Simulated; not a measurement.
# SiC: B on a C site

These are results of DFT LDA, scalar-relativistic, plane waves, PAW, not measurements. Run with 420 eV cutoff, 2×2×2 k-mesh, Gaussian smearing of 0.01 eV, collinear spin in charge 0 alone.

Host crystal, relaxed:

```
CELL_PARAMETERS angstrom
3.05842 0.00000 0.00000
-1.52921 2.64867 0.00000
0.00000 0.00000 10.01215
ATOMIC_POSITIONS crystal
Si 0.66667 0.33333 0.93784
Si 0.33333 0.66667 0.43784
Si 0.00000 0.00000 0.68790
Si 0.00000 0.00000 0.18790
C 0.66667 0.33333 0.74981
C 0.33333 0.66667 0.24981
C 0.00000 0.00000 0.50045
C 0.00000 0.00000 0.00045
```

Supercell of 32 atoms, rows in host cell vectors: 2 0 0; 0 2 0; 0 0 1. Atoms relax at the host's cell from a start displaced at random by 0.06 Å near the defect, so other minima may exist. The cell is small, so energies carry finite-size errors of tenths of an eV. The host's Kohn–Sham gap is 2.18 eV. Charged cells are corrected for image charges with the computed static dielectric tensor (mean 10.5) and aligned with the host's potential at far atoms (alignment terms reach 0.02 eV). No band-filling term is added, and the Fermi level counts from the host's valence band top.

Starting moments were lost in some runs.

Defect: B on a C site at (0.667, 0.333, 0.750) of the host cell.

(1) Does the neutral defect carry a moment, and how do its surroundings relax?

(2) Charges 0, -1 were computed. Which is stable where in the gap?

Results:

(1) It adds no moment. The nearest neighbours before are 3 Si at 1.87 Å, 1 Si at 1.88 Å; after relaxation the atoms near the site are 1 Si at 1.92 Å, 3 Si at 1.93 Å; the largest move is 0.07 Å.

(2) Among the charges computed the stable one is 0 at the valence band top, changing to -1 at 0.99 eV. In charge 0 the cell has partly filled bands: a level of the defect may be part filled, the carrier may sit in the host's bands, or levels may cross between the k points, so transitions that involve it are doubtful. Other sites of the defect weren't tried. Levels between neighbouring charges: (0/-1) 0.99 eV.

Cost: 3 runs of about 9 core-minutes in all, on Intel Xeon Processor @ 2.50GHz (Skylake/Cascade Lake) (shared hosts).